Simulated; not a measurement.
## A run on InP3 that went wrong

Someone meant to compute InP3 with PBE, plane waves and PAW and wrote this input.

```yaml
crystal:
  lattice:
    - [3.7244993001, 2.1503406735, 3.295]
    - [-3.7244993001, 2.1503406735, 3.295]
    - [0.0, -4.300681347, 3.295]
  atoms:
    - { symbol: In, position: [0.2755, 0.2755, 0.2755] }
    - { symbol: In, position: [0.7245, 0.7245, 0.7245] }
    - { symbol: P, position: [0.7963, 0.2414, 0.7963] }
    - { symbol: P, position: [0.7963, 0.7963, 0.2414] }
    - { symbol: P, position: [0.2414, 0.7963, 0.7963] }
    - { symbol: P, position: [0.2037, 0.7586, 0.2037] }
    - { symbol: P, position: [0.7586, 0.2037, 0.2037] }
    - { symbol: P, position: [0.2037, 0.2037, 0.7586] }
basis:
  ecutwfc: 420
kpoints:
  mp_grid: { grid: [6, 6, 6] }
hamiltonian:
  xc: pbe
scf:
  occupations: { method: fixed }
output:
  forces: true
  stress: true
  eigenvalues: true
```

Command:

```bash
dft run input.yaml --threads 2 --pin off --max-ram 5120MiB --backend cpu --events-out ev --progress --plain --runs-dir out
```

From the log (HF is the Harris–Foulkes energy, dr2 the density residual in eV):

```text
Pseudopotential: In, paw, valence charge 13, recommended cutoff 420 eV (normal)
Pseudopotential: P, paw, valence charge 5, recommended cutoff 420 eV (normal)
Crystal: 8 atoms, lattice volume = 158.337 Å³
Basis set: ecut = 420 eV, 3089 PW (Γ), exchange–correlation on 80×80×80 points (8 copies of the dense FFT grid, shifted against one another)
Bands: 36, of which v1, the nominal top of the filled ones, is band 28 counted from 1 (27 counted from 0)
Symmetry: 12 space group operations
Space group: R-3m (ITA 166), of the structure as read, at distance tolerance 5.4e-5 Å
k-points: 32 of 216
Initial density: superposition of atomic densities, corrected by the library's trained network
SCF iter   1: HF=-15730.356724 eV  Δρ=2.79e-3  dr2=1.38e-2
SCF iter   2: HF=-15730.353848 eV  Δρ=1.38e-3  dr2=3.35e-3
SCF iter   3: HF=-15730.353678 eV  Δρ=3.24e-4  dr2=1.80e-4
SCF iter   4: HF=-15730.353676 eV  Δρ=1.13e-4  dr2=1.93e-5
SCF iter   5: HF=-15730.353679 eV  Δρ=2.23e-5  dr2=8.75e-7
SCF iter   6: HF=-15730.353679 eV  Δρ=7.07e-6  dr2=1.05e-7
SCF iter   7: F=-15730.353679 eV  HF=-15730.353679 eV  Δρ=1.85e-6  dr2=7.19e-9
SCF 1 converged in 7 iterations: F = -15730.353679 eV  dr2 = 7.19e-9
SCF converged after 7 iterations
Free energy (F): -15730.353679 eV
E sigma→0 (E₀):  -15730.353679 eV
Fermi energy:    8.658969 eV
--- Forces (eV/Å), atoms counted from 1 ---
  atom   1  In     0.00000000    -0.00000000    -0.03305579
  atom   2  In     0.00000000     0.00000000     0.03305579
  atom   3  P     -0.05453370     0.03148505    -0.11558354
  atom   4  P      0.00000000    -0.06297010    -0.11558354
  atom   5  P      0.05453370     0.03148505    -0.11558354
  atom   6  P      0.05453370    -0.03148505     0.11558354
  atom   7  P     -0.05453370    -0.03148505     0.11558354
  atom   8  P      0.00000000     0.06297010     0.11558354
--- Stress (GPa, compression-positive) ---
        3.028221       0.000000      -0.000000
        0.000000       3.028221       0.000000
        0.000000       0.000000       2.553675
  P = ⅓ Tr σ = 2.8700 GPa (28.700 kbar)
```

Question: The run finished without an error. What is wrong all the same?

Answer: The fault is fixed occupations on a metal. Bands cross the Fermi level, so no fixed count of filled bands holds at every k-point. The cure is a smearing.

Fix:

```diff
 scf:
-  occupations: { method: fixed }
+  occupations: { method: gaussian, width: 0.1 }
```

The mended run converges, with a pressure of 3.09 GPa, a largest force of 0.178 eV/Å, no gap. The faulty run's energy lay 4.60 meV per atom higher. The faulty run also carried warnings: band overlap at count; metallic iterate.

Time of the mended run: 26 s on 2 threads of AMD EPYC (Zen 3), with other jobs on the host, peak memory 0.52 GiB.